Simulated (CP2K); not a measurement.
Fe in CP2K: convergence with eps default

The system is Fe.

```
Fe
1.0
     2.48071    0.00000    0.00000
     1.29691    2.19417    0.00000
     1.24906    0.68687    2.03516
Fe
1
Direct
  0.97901 0.99626 0.02682
```

The cell isn't the ideal one: cell strained at random at fixed volume.

- Program: CP2K 2026.2
- Task: single point
- Functional: PBEsol
- Potentials or basis: POTENTIAL_UZH Fe GTH-PBE-q16; DZVP-MOLOPT-PBE-GTH basis
- Density cutoff: 6803 eV
- k mesh: 10 × 10 × 10
- Occupations: fermi-dirac, width 0.05 eV
- Spin: collinear spin, ferromagnetic start
- Starting moments: [3.0] μB

These are the settings of the first run; the series varies eps default, with any setting tied to it.

Hardware: 1 thread of Arm Neoverse V1, on a shared host.

```
eps default  energy less the tightest run, at zero smearing (meV/atom)  pressure (GPa)  SCF cycles  CPU time (s)  peak memory (GiB)
     1.0E-6                                                       7.07            8.95          15           110               0.28
     1.0E-7                                                       0.60            8.16          15           140               0.29
     1.0E-8                                                       0.04            8.08          15           160                0.3
     1.0E-9                                                       0.00            8.07          15           180               0.31
    1.0E-10                                                       0.00            8.07          15           220               0.32
    1.0E-11                                                       0.00            8.07          15           250               0.33
    1.0E-12                                                       0.00            8.07          15           270               0.34
```

Against the tightest run, the energy stays within 1 meV/atom from 1.0E-7 on; the pressure stays within 0.1 GPa from 1.0E-7 on. The tightest run that finished is the yardstick and may itself not be fully converged.

Caveat, for the tightest run too: the potentials were made for another functional, which shifts forces and pressure; the basis of atomic orbitals isn't converged, which shifts pressures, moduli and gaps.
